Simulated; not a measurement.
The system is ScGa3.

```
Ga Sc
1.0
     4.09500    0.00000    0.00000
     0.00000    4.09500    0.00000
     0.00000    0.00000    4.09500
Ga Sc
3 1
Direct
  0.50000 0.50000 0.00000
  0.50000 0.00000 0.50000
  0.00000 0.50000 0.50000
  0.00000 0.00000 0.00000
```

| Item | Value |
| --- | --- |
| Program | unnamed code |
| Task | relaxation of cell and atoms |
| Functional | BLYP |
| Dispersion | D3(BJ) |
| Potentials or basis | built-in PAW |
| Cutoff | 420 eV (not typed: the program's choice for these potentials) |
| k mesh | 7 × 7 × 7 |
| Occupations | fermi-dirac, width 0.05 eV |
| Spin | no spin polarisation |

At the start: volume 17.17 Å³/atom.

Q: How do energy, volume and symmetry change on relaxing?

A: It ends after 4 steps and the volume is 16.59 Å³/atom (-3.4 %); space group Pm-3m (No. 221, to 0.05 Å).

Step by step:
| step | energy change (eV) | largest force (eV/Å) | volume (Å³) |
| --- | --- | --- | --- |
| 1 | 0.0000 | 0.0000 | 68.67 |
| 2 | -0.0166 | 0.0000 | 65.66 |
| 3 | -0.0178 | 0.0000 | 66.35 |
| 4 | -0.0172 | 0.0000 | 66.35 |

Final structure:
```yaml
crystal:
  lattice:
    - [4.04827, 0.00000, 0.00000]
    - [0.00000, 4.04827, 0.00000]
    - [0.00000, 0.00000, 4.04827]
  atoms:
    - { symbol: Ga, position: [0.50000, 0.50000, 0.00000] }
    - { symbol: Ga, position: [0.50000, 0.00000, 0.50000] }
    - { symbol: Ga, position: [0.00000, 0.50000, 0.50000] }
    - { symbol: Sc, position: [0.00000, 0.00000, 0.00000] }
```

Caveat: the plane-wave basis is chosen anew once the cell has moved, so the energies of steps on either side of that aren't comparable; pairwise dispersion overbinds metals, which lowers pressure and volume; the PAW data sets come from PBE, with cores solved anew for the run's functional, which leaves a small shift of forces and pressure.

Time and hardware: the BLYP+D3(BJ) cell relaxation behind this (4 atoms in its input) took 3.3 s (wall time) on 2 threads of Intel Xeon 6975P-C (Granite Rapids), with a peak memory of 0.44 GiB. Command: `dft run input.yaml --threads 2 --pin off --max-ram 5632MiB --backend cpu --events-out ev --progress --plain --runs-dir out`. The host was shared, and the program was a development build.
